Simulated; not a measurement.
# SiO2: a line through an energy map, part 2 of 2

How does the energy of SiO2 (P4_2/mnm, No. 136; 6 atoms in the cell) vary with shift of O3 along [0 1 0], at shift of O3 along [0 0 1] = −0.232 Å?

DFT LDA, scalar-relativistic, plane waves, PAW. Earlier steps stand in the parts before.

## (11) Point (0.232 Å, −0.232 Å)

The input, input.yaml:

```yaml
crystal:
  lattice:
    - [4.1548619926, 0.0, 0.0]
    - [0.0, 4.1548619926, 0.0]
    - [0.0, 0.0, 2.6614337312]
  atoms:
    - { symbol: Si, position: [0.5, 0.5, 0.5] }
    - { symbol: Si, position: [0.0, 0.0, 0.0] }
    - { symbol: O, position: [0.6944352006, 0.750273397, -0.0871710602] }
    - { symbol: O, position: [0.1944352006, 0.8055647994, 0.5] }
    - { symbol: O, position: [0.3055647994, 0.3055647994, 0.0] }
    - { symbol: O, position: [0.8055647994, 0.1944352006, 0.5] }
basis:
  ecutwfc: 420
kpoints:
  mp_grid: { grid: [6, 6, 8] }
hamiltonian:
  xc: lda
  pseudopotentials: { kind: paw, paw: { folder: soft_1 } }
scf:
  occupations: { method: gaussian, width: 0.05 }
output:
  forces: true
  stress: true
  eigenvalues: true
```

On the command line:

```sh
$ dft run input.yaml --threads 2 --pin off --max-ram 4096MiB --backend cpu --events-out ev --progress --plain --runs-dir out
```

The log of the run, shortened:

```text
[...]
SCF converged after 8 iterations
Free energy (F): -3444.514581 eV
[...]
E sigma→0 (E₀):  -3444.514581 eV
Fermi energy:    13.193780 eV
[...]
--- Forces (eV/Å), atoms counted from 1 ---
  atom   1  Si     0.21225752     0.75413021    -0.59383945
  atom   2  Si     0.81251032     0.61878461    -0.03932819
  atom   3  O     -2.15945720    -4.65027309     2.75698080
  atom   4  O      0.14198377    -0.08386115    -1.00293858
  atom   5  O      0.88921949     0.93034726    -0.00590414
  atom   6  O      0.10348804     2.43087733    -1.11497250
[...]
--- Stress (GPa, compression-positive) ---
        5.330966       4.241356      -1.551208
        4.241356      -0.046347      -3.227709
       -1.551209      -3.227709       4.763046
  P = ⅓ Tr σ = 3.3492 GPa (33.492 kbar)
--- Band table (eV; the first three rows and the last of 148) ---
  k-point 0: bands = ["-12.0581", "-8.5759", "-8.2178", "-7.4598", "-0.8833", "3.4138", "3.7936", "4.0531", "5.1165", "5.5458", "7.2738", "7.3358", "8.3449", "9.5936", "9.7875", "10.6566", "15.7310", "17.3615", "18.4286", "18.7930", "20.7092"]
[...]
```

Run time: 15 s. Hardware: 2 threads of Arm Neoverse N1, shared host; peak memory 0.4 GiB.

Energy on the map's scale: 0.9 eV.

## (12) The run at (0.348 Å, −0.232 Å)

input.yaml, as its differences from that of step 11:

```diff
@@ -8,3 +8,3 @@
     - { symbol: Si, position: [0.0, 0.0, 0.0] }
-    - { symbol: O, position: [0.6944352006, 0.750273397, -0.0871710602] }
+    - { symbol: O, position: [0.6944352006, 0.7781924952, -0.0871710602] }
     - { symbol: O, position: [0.1944352006, 0.8055647994, 0.5] }
```

On the command line:

```sh
$ dft run input.yaml --threads 2 --pin off --max-ram 4096MiB --backend cpu --events-out ev --progress --plain --runs-dir out
```

The log of the run, shortened:

```text
[...]
SCF converged after 8 iterations
Free energy (F): -3443.801600 eV
[...]
E sigma→0 (E₀):  -3443.801600 eV
Fermi energy:    13.045655 eV
[...]
--- Forces (eV/Å), atoms counted from 1 ---
  atom   1  Si     0.48784816     1.30474713    -0.07624315
  atom   2  Si     2.06087704     1.47049682     0.25508743
  atom   3  O     -4.23978075    -7.64925548     2.16522584
  atom   4  O      0.26706371    -0.21223428    -0.99049216
  atom   5  O      1.17644154     1.29634414    -0.02202042
  atom   6  O      0.24755255     3.78990895    -1.33156538
[...]
--- Stress (GPa, compression-positive) ---
       10.679893       8.328833      -2.087915
        8.328835       0.494421      -5.529157
       -2.087915      -5.529157       9.178013
  P = ⅓ Tr σ = 6.7841 GPa (67.841 kbar)
--- Band table (eV; the first three rows and the last of 148) ---
  k-point 0: bands = ["-12.0800", "-8.7227", "-8.1987", "-7.1784", "-0.9808", "3.3588", "3.7091", "4.1342", "5.0985", "5.6638", "7.2146", "7.3718", "8.6059", "9.5724", "9.9042", "10.7186", "15.3727", "17.4775", "18.2970", "18.8559", "20.4721"]
[...]
```

Wall time 15 s (2 threads of Arm Neoverse N1, shared host); peak memory 0.4 GiB.

On the map this point reads 1.6 eV.

## (13) The run at (0.464 Å, −0.232 Å)

input.yaml, as its differences from that of step 12:

```diff
@@ -8,3 +8,3 @@
     - { symbol: Si, position: [0.0, 0.0, 0.0] }
-    - { symbol: O, position: [0.6944352006, 0.7781924952, -0.0871710602] }
+    - { symbol: O, position: [0.6944352006, 0.8061115934, -0.0871710602] }
     - { symbol: O, position: [0.1944352006, 0.8055647994, 0.5] }
@@ -25 +25,5 @@
   eigenvalues: true
+  write_density: true
+  write_potential: true
+  elf: true
+  volumetric_format: npy
```

On the command line:

```sh
$ dft run input.yaml --threads 2 --pin off --max-ram 4096MiB --backend cpu --events-out ev --progress --plain --runs-dir out
```

The log of the run:

```text
[... 34 lines left out ...]
SCF 1 converged in 7 iterations: F = -3442.738025 eV  dr2 = 3.01e-8
SCF converged after 7 iterations
Free energy (F): -3442.738025 eV
Harris-Foulkes:  -3442.738025 eV  (|F-HF|=1.79e-8)
Internal energy: -3442.738025 eV  (E = F + TS)
E sigma→0 (E₀):  -3442.738025 eV
Fermi energy:    12.863797 eV
--- Per-component energies (eV) ---
  E_band       = 65.181011
  E_kinetic    = 787.320397
  E_local      = -1228.183808  (includes V_loc(G=0)·N_el)
  E_nonlocal   = 262.207743
  E_hartree    = 450.200836
  E_xc         = -400.946115
  E_vxc        = -468.248909  (∫ρ·V_xc dr)
  E_paw        = -1582.069106  (= ΣΔE_a)
  E_vpaw       = -188.318360  (= ΣTr[D̂ρ^β])
  E_aug_tail   = 0.003328  (compensation charges beyond the density's cutoff)
  E_ewald      = -1731.827647
  E_core_change = 0.556347  (= ΣΔE_core)
  E_smearing   = -0.000000  (= −TS)
  E_closure    = -0.000000  (closes the sum)
  Σ components = -3442.738025   (vs F -3442.738025, Δ=0.00e0)
--- Forces (eV/Å), atoms counted from 1 ---
  atom   1  Si     0.55002425     1.53615952     0.20818025
  atom   2  Si     4.09207115     2.63803626     0.69922908
  atom   3  O     -6.85495013   -10.69529629     1.73574908
  atom   4  O      0.37536553    -0.36274497    -0.95782399
  atom   5  O      1.36466577     1.59988068    -0.03328609
  atom   6  O      0.47283418     5.28395629    -1.65203841
  max |Σ_I F_I| component: 1.08e-5 eV/Å
--- Stress (GPa, compression-positive) ---
       20.204137      14.602072      -1.443863
       14.602074       3.394121      -7.308848
       -1.443864      -7.308848      15.545349
  P = ⅓ Tr σ = 13.0479 GPa (130.479 kbar)
--- Band table (eV; the first three rows and the last of 148) ---
  k-point 0: bands = ["-12.1353", "-8.8779", "-8.1989", "-6.9104", "-1.0161", "3.3592", "3.6224", "4.1961", "5.0641", "5.7820", "7.1312", "7.3895", "8.7932", "9.5339", "10.0252", "10.8005", "14.9271", "17.5429", "18.1798", "19.0012", "20.2510", "21.3135"]
  k-point 1: bands = ["-11.9212", "-8.7677", "-8.0898", "-6.9387", "-0.8839", "3.4910", "3.8338", "4.3147", "4.4693", "5.3956", "6.6183", "6.7126", "8.2229", "9.3832", "9.7548", "10.6739", "15.4353", "18.4406", "18.8774", "19.4849", "20.3685", "21.3862"]
  k-point 2: bands = ["-11.3036", "-8.5099", "-7.8135", "-7.1082", "-0.5135", "3.4603", "3.6529", "4.1491", "4.4955", "4.7213", "5.4437", "5.8733", "6.8209", "8.9236", "9.2270", "10.1611", "16.2023", "19.0132", "20.2789", "20.9778", "21.4335", "21.8401"]
  k-point 147: bands = ["-8.9494", "-8.6969", "-8.0058", "-7.4873", "-0.5449", "-0.1611", "2.0773", "2.2440", "5.0776", "5.9062", "6.3602", "6.7160", "8.4882", "8.8381", "9.2286", "9.9257", "15.3209", "16.7287", "20.4838", "20.8742", "21.3356", "21.7821"]
```

It took 20 s on 2 threads of Arm Neoverse N1, shared host; peak memory 0.41 GiB.

Density in a lattice plane of the grid's cell (edges 4.15 and 4.15 Å, at 0.500 of the third edge), which holds Si and O.

Ten even steps from '0' (0.07 e/Å³) to '9' (8.24 e/Å³):
```
001122110000000000000000
012345421000000000000000
013688742100000000000000
014799852100000000000000
013678642100000000000000
002344321100000000000000
000112111000000000000000
000000000000000000000000
000000000000000000000000
000000000000000000000000
000000000000000000000000
000000000000000000000000
000000000000000011111100
000000000000000112344310
000000000000000124677531
000000000000000125899741
000000000000000124798631
000000000000000012455321
000000000000000001122110
000000000000000000000000
```
Columns run along the first of these edges and rows up along the second, over one cell in 24 and 20 even steps from the bottom left corner. Atoms in the plane (fractional): Si at (0.50, 0.50), O at (0.19, 0.81), O at (0.81, 0.19).

ELF in the same plane.

Ten even steps from '0' (0.02) to '9' (0.86):
```
247889998630000000111111
478888999841000000000001
688655799852000111000013
798633589963111222100013
799865799963222332210013
799998999974223443210003
579999999863223443210001
246777887642112333210000
012344444322221223210000
000011221112332234332100
000000111111222456665431
200000111111124688888765
510000011111136899999987
731000011111246999888998
741000000111247998655799
741000000000137998533689
731000000000136999755688
421000000000025899988887
211234331000002589999874
124678876310000134666531
```
Columns run along the first of these edges and rows up along the second, over one cell in 24 and 20 even steps from the bottom left corner. Atoms in the plane (fractional): Si at (0.50, 0.50), O at (0.19, 0.81), O at (0.81, 0.19).

Both are smooth fields of the valence electrons: close to the nuclei they are not physical.

Maxima of ELF outside the ion cores: 0.87 on the O–Si line, 0.7 Å from O; 0.87 beside O, off the lines to its neighbours, 0.7 Å from O.

That is 2.7 eV from the zero.

## (14) The run at (0.580 Å, −0.232 Å)

input.yaml, as its differences from that of step 13:

```diff
@@ -8,3 +8,3 @@
     - { symbol: Si, position: [0.0, 0.0, 0.0] }
-    - { symbol: O, position: [0.6944352006, 0.8061115934, -0.0871710602] }
+    - { symbol: O, position: [0.6944352006, 0.8340306916, -0.0871710602] }
     - { symbol: O, position: [0.1944352006, 0.8055647994, 0.5] }
@@ -25,5 +25 @@
   eigenvalues: true
-  write_density: true
-  write_potential: true
-  elf: true
-  volumetric_format: npy
```

On the command line:

```sh
$ dft run input.yaml --threads 2 --pin off --max-ram 4096MiB --backend cpu --events-out ev --progress --plain --runs-dir out
```

The log of the run, shortened:

```text
[...]
SCF converged after 7 iterations
Free energy (F): -3441.320418 eV
[...]
E sigma→0 (E₀):  -3441.320418 eV
Fermi energy:    12.705574 eV
[...]
--- Forces (eV/Å), atoms counted from 1 ---
  atom   1  Si     0.48383177     1.51266765     0.31775636
  atom   2  Si     7.02435951     3.96149389     1.31168432
  atom   3  O    -10.17389794   -13.73338335     1.39795241
  atom   4  O      0.42791498    -0.50549636    -0.90402802
  atom   5  O      1.44936223     1.84197786    -0.04159366
  atom   6  O      0.78840454     6.92275204    -2.08176461
[...]
--- Stress (GPa, compression-positive) ---
       34.177932      22.150074       0.327559
       22.150077       8.179673      -8.729599
        0.327558      -8.729599      23.673719
  P = ⅓ Tr σ = 22.0104 GPa (220.104 kbar)
--- Band table (eV; the first three rows and the last of 148) ---
  k-point 0: bands = ["-12.2311", "-9.0456", "-8.2245", "-6.6477", "-0.9970", "3.3775", "3.5645", "4.2359", "5.0133", "5.9014", "7.0192", "7.3836", "8.8814", "9.4814", "10.0797", "10.9815", "14.4296", "17.5564", "18.1034", "19.2188", "20.0565"]
[...]
```

Run time: 15 s. Hardware: 2 threads of Arm Neoverse N1, shared host; peak memory 0.4 GiB.

On the map this point reads 4.1 eV.

## (15) What came out

The summary covers parts 1 to 2.

```
shift of O3 along [0 1 0] (Å)  step  energy (eV)  slope (eV per Å)  pressure (GPa)  band gap on the k-mesh (eV)  largest force on an atom (eV/Å)
                       −0.580     3          5.3             −13.6            43.2                         4.35                             23.3
                       −0.464     4          3.8             −11.9            33.2                         4.84                             19.9
                       −0.348     5          2.5              −9.7            23.9                         5.26                             16.1
                       −0.232     6          1.5              −7.1            15.7                         5.57                             12.1
                       −0.116     8          0.9              −4.3             9.2                         5.69                              8.3
                        0.000     9          0.5              −1.3             4.8                         5.62                              5.1
                        0.116    10          0.6               1.7             2.7                         5.40                              4.0
                        0.232    11          0.9               4.7             3.3                         5.07                              5.8
                        0.348    12          1.6               7.6             6.8                         4.65                              9.0
                        0.464    13          2.7              10.7            13.0                         4.13                             12.8
                        0.580    14          4.1              13.7            22.0                         3.45                             17.1
```

Energies count from the relaxed crystal. Slopes come from the forces (and the stress, where the cell changes), not from differences of energies.

| run | outcome |
| --- | --- |
| step 7, run with xc rpbe, dr2_threshold 1.0e-09 (against step 6) | converged; the pressure goes from 15.7 to 37.0 GPa; the gap on the mesh goes from 5.57 to 5.69 eV |

**Reading.** Along the line the energy is lowest at 0.000 Å, 0.5 eV from the zero. Energies and slopes round the minimum, fitted together, put the minimum at 0.0510 Å, with a curvature of about 26 eV per Å². The highest point computed, at −0.580 Å, lies 4.7 eV above the lowest. This is one cut through a surface in two coordinates; the map's lowest point lies off it. The host is rigid and the atom is kept to this plane, so wells and barriers of the map are not those of diffusion. Where forces pass 15 eV/Å atoms stand far too close, the PAW spheres overlap strongly and those numbers are rough.

The gaps are Kohn-Sham values of a semilocal functional, not quasiparticle or optical gaps. Such gaps usually fall short of the measured ones.
